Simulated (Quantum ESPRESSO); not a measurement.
## BeSe: equation of state with LDA

BeSe:

```
Se Be
1.0
     0.00000    2.53500    2.53500
     2.53500    0.00000    2.53500
     2.53500    2.53500    0.00000
Se Be
1 1
Direct
  0.75000 0.75000 0.75000
  0.00000 0.00000 0.00000
```

- Program: Quantum ESPRESSO 7.5
- Task: equation of state
- Functional: LDA
- Potentials or basis: GBRV 1.5 LDA
- Cutoff: 612 eV
- Density cutoff: 4898 eV
- k mesh: 9 × 9 × 9
- Occupations: fermi-dirac, width 0.05 eV
- Spin: no spin polarisation
- Form of the LDA correlation: PZ81
- Mixing beta: 0.5
- Most SCF iterations: 120
- SCF threshold: 4e-10 Ry

- Equilibrium volume: 16.44 Å³/atom
- Bulk modulus: 84 GPa
- Pressure derivative of the bulk modulus: 3.9

Energy against volume, from the lowest point:
| volume (Å³/atom) | energy (meV/atom) |
| --- | --- |
| 15.313 | 22.33 |
| 15.639 | 10.72 |
| 15.965 | 3.41 |
| 16.290 | 0.00 |
| 16.616 | 0.12 |
| 16.942 | 3.48 |
| 17.268 | 9.75 |

All runs of the series together: 34 s on 2 threads of Intel(R) Xeon(R) Platinum 8488C (Sapphire Rapids) (shared host).
